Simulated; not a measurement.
This is a single-point calculation with a plane-wave code on AlBO3 from a database structure; the level of theory is r2SCAN. The geometry is the r2SCAN minimum.

```yaml
crystal:
  lattice:
    - [2.2323489434, 1.2888472634, 4.5838776907]
    - [-2.2323489434, 1.2888472634, 4.5838776907]
    - [0.0, -2.5776945269, 4.5838776907]
  atoms:
    - { symbol: Al, position: [0.5, 0.5, 0.5] }
    - { symbol: Al, position: [0.0, 0.0, 0.0] }
    - { symbol: B, position: [0.75, 0.75, 0.75] }
    - { symbol: B, position: [0.25, 0.25, 0.25] }
    - { symbol: O, position: [0.75, 0.4414949824, 0.0585050176] }
    - { symbol: O, position: [0.4414949824, 0.0585050176, 0.75] }
    - { symbol: O, position: [0.9414949824, 0.25, 0.5585050176] }
    - { symbol: O, position: [0.25, 0.5585050176, 0.9414949824] }
    - { symbol: O, position: [0.5585050176, 0.9414949824, 0.25] }
    - { symbol: O, position: [0.0585050176, 0.75, 0.4414949824] }
kpoints:
  mp_grid: { grid: [8, 8, 8] }
  band_path:
    path:
      - [0.0, 0.0, 0.0]
      - [0.5, 0.5, 0.5]
      - [0.7806290871, 0.2193709129, 0.5]
      - [0.5, -0.2193709129, 0.2193709129]
      - [0.5, 0.0, 0.0]
      - [0.3596854564, -0.3596854564, 0.0]
      - [0.6403145436, 0.0, 0.3596854564]
      - [0.5, 0.0, 0.5]
      - [0.234375, 0.234375, 0.234375]
      - [0.15, 0.15, 0.15]
    npoints: 1
hamiltonian:
  xc: r2scan
scf:
  occupations: { method: fixed }
  n_extra_bands: 6
output:
  forces: true
  stress: true
  eigenvalues: true
```

Some lines of the output have been replaced by numbered gaps.
```
Pseudopotential: Al, paw, valence charge 3, recommended cutoff 500 eV (meta_gga)
Pseudopotential: B, paw, valence charge 3, recommended cutoff 500 eV (meta_gga)
Pseudopotential: O, paw, valence charge 6, recommended cutoff 500 eV (meta_gga)
Functional definition: r2SCAN
Crystal: 10 atoms, lattice volume = 79.131 Å³
[1]
Bands: 30, of which v1, the nominal top of the filled ones, is band 24 counted from 1 (23 counted from 0)
[2]
SCF 1 converged in 6 iterations: F = -4819.393171 eV  dr2 = 3.17e-8
Free energy (F): -4819.393171 eV
[3]
--- Stress (GPa, compression-positive) ---
[4]
--- Band table (eV; the first three rows and the last of 65) ---
[5]
```

The rows of the band table are 0: (0, 0, 0) = Γ, 1: (0, 0, 1/8), 2: (0, 0, 1/4), 64: (-1/2, -1/2, -1/2) = T.

Task: Fill in the blanks. They hold the Fermi energy and the band table, the stress, the symmetry found, cutoff and plane waves at Γ.

Result:
```
[1]
Basis set: ecut = 500 eV, 1997 PW (Γ)
[2]
Symmetry: 12 space group operations
Space group: R-3c (ITA 167)
[3]
Fermi energy:    6.906332 eV
[4]
        0.023751       0.000000       0.000000
        0.000000       0.023751       0.000000
        0.000000       0.000000       0.016761
  P = ⅓ Tr σ = 0.0214 GPa (0.214 kbar)
[5]
  k-point 0: bands = […, 4.7127, 5.8031, 5.8031, 6.0599, 6.9063, 6.9063, 13.9634, 14.3087, 16.5093, 18.9975, …]
  k-point 1: bands = […, 4.8906, 5.5717, 5.7480, 6.1297, 6.6657, 6.8685, 14.0150, 14.6551, 16.2546, 19.0359, …]
  k-point 2: bands = […, 4.8849, 5.2378, 5.6051, 6.1151, 6.3593, 6.7790, 14.2054, 15.4646, 15.7148, 18.4666, …]
  k-point 64: bands = […, 4.5307, 4.5307, 6.2533, 6.2533, 6.2533, 6.2533, 14.3658, 14.3658, 17.1205, 17.1205, …]
```
The trailing digits, and the zero of the energies, depend on the potentials and thresholds.

Command: `dft run input.yaml --threads 4 --pin off --max-ram 6451MiB --backend cpu --events-out ev --progress --plain --runs-dir out`. Wall time 16 s on 4 threads of Intel(R) Xeon(R) Processor @ 2.50GHz (Skylake/Cascade Lake) (shared host), load about 0.9 per core; peak host memory 0.77 GiB.

(Simulation; spin polarisation is off.)
